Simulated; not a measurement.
A series in volume scale on CdTe

Results calculated with an electronic-structure code, not measured. Periodic Kohn-Sham DFT of a crystal at fixed atoms, scaled to volume_scale times the given cell; pressure positive in compression, energy less spherical unpolarised free atoms, largest_vzz the field gradient of largest size among the nuclei.

The cell before it is scaled or strained (space group Cmcm, No. 63):
```
cell vectors (Å)
   3.0653    -3.0946     0.0000
   3.0653     3.0946     0.0000
   0.0000     0.0000     6.0907
atoms (fractions of the cell vectors)
Cd  0.27703  0.72297  0.75000
Cd  0.72297  0.27703  0.25000
Te  0.76614  0.23386  0.75000
Te  0.23386  0.76614  0.25000
```

Settings of every row: method all-electron LAPW; functional PBE; relativity scalar; k mesh 9x9x6; filling fermi-dirac; smearing width 0.05 eV; basis error target 1 meV/atom; nucleus gaussian.

Atom start moment: 0 on all atoms.

Limits: no spin-orbit coupling on heavy atoms; the cell comes from a prototype or a list of computed structures and needn't be the stable phase.

| row | volume scale | V (Å³/atom) | pressure (GPa) | energy less free atoms (eV/atom) |
| --- | --- | --- | --- | --- |
| 1 | 0.94 | 27.155 | 3.009 | -2.2064 |
| 2 | 0.96 | 27.732 | 1.789 | -2.215 |
| 3 | 0.98 | 28.31 | 0.707 | -2.2195 |
| 4 | 0.99 | 28.599 | 0.213 | -2.2203 |
| 5 | 1 | 28.888 | -0.253 | -2.2203 |
| 6 | 1.01 | 29.177 | -0.692 | -2.2194 |
| 7 | 1.02 | 29.466 | -1.105 | -2.2178 |
| 8 | 1.04 | 30.043 | -1.86 | -2.2124 |
| 9 | 1.06 | 30.621 | ? | ? |

Question: what pressure and energy less free atoms should row 9 give?

Worked fit of pressure. Take u = (V_r/V)^(2/3) − 1 with V_r = 28.744 Å³ an atom, which is twice the finite (Eulerian) strain; such expansions in the strain, on which the Birch-Murnaghan equation of state is built, carry the rest volume and the bulk modulus. The shown rows have u = 0.03864, 0.02418, 0.01019, 0.00338, -0.00333, -0.00992, -0.0164, -0.02904. Least squares give pressure = −0.0245 + 69.453 × u + 223.18 × u² + 285 × u³ GPa; a parabola predicts inner rows, each left out in turn, worse (root mean square 0.0028 against 0.00052 GPa). All shown rows lie on it to the printed digit. The pressure vanishes at u = 0.0004, or V = 28.73 Å³ an atom, and there the bulk modulus at fixed shape and fractions is B = −V dP/dV = (2/3)(1 + u) dP/du = 46.4 GPa. Letting shape and atoms relax would as a rule lower it, by much in layered, chain or molecular crystals. The withheld row has u = -0.04129, so the fit gives −0.0245 + 69.453 × (-0.04129) + 223.18 × (-0.04129)² + 285 × (-0.04129)³ = -2.532 GPa.

The calculation gave -2.526 GPa. The fit lies 0.006 GPa (0.11 % of the column's range) below it; its largest miss of a shown row is 0.000 GPa. This row lies beyond the range of the fit.

Worked fit of energy less free atoms. Take u = (V_r/V)^(2/3) − 1 with V_r = 28.744 Å³ an atom, which is twice the finite (Eulerian) strain; such expansions in the strain, on which the Birch-Murnaghan equation of state is built, carry the rest volume and the bulk modulus. The shown rows have u = 0.03864, 0.02418, 0.01019, 0.00338, -0.00333, -0.00992, -0.0164, -0.02904. Least squares give energy less free atoms = −2.2204 − 0.0062 × u + 9.39 × u² + 3.9 × u³ eV/atom; a parabola predicts inner rows, each left out in turn, worse (root mean square 4.3e-05 against 2.3e-05 eV/atom). All shown rows lie on it to the printed digit. Its lowest point lies at u = 0.0003, or V = 28.73 Å³ an atom, and the curvature there gives the bulk modulus at fixed shape and fractions, B = (4/9)(1 + u)² E″(u)/V = 46.6 GPa. Letting shape and atoms relax would as a rule lower it, by much in layered, chain or molecular crystals. The withheld row has u = -0.04129, so the fit gives −2.2204 − 0.0062 × (-0.04129) + 9.39 × (-0.04129)² + 3.9 × (-0.04129)³ = -2.2044 eV/atom.

The calculation gave -2.2045 eV/atom. The fit lies 0.0001 eV/atom (0.63 % of the column's range) above it, one unit of the last digit. This row lies beyond the range of the fit.

Timing: 9 timed runs behind this (inputs of 4 atoms) needed 47 s to 2.3 min of wall time each (median 56 s), on one thread of Intel Xeon 6975P-C (Granite Rapids) or Intel Xeon Platinum 8259CL (Skylake/Cascade Lake). Launch command: `dft run input.yaml --threads 1 --pin off --max-ram 4096MiB --backend cpu --events-out ev --progress --plain --runs-dir out`. The hosts were shared, so the times are rough. The program was a development build.
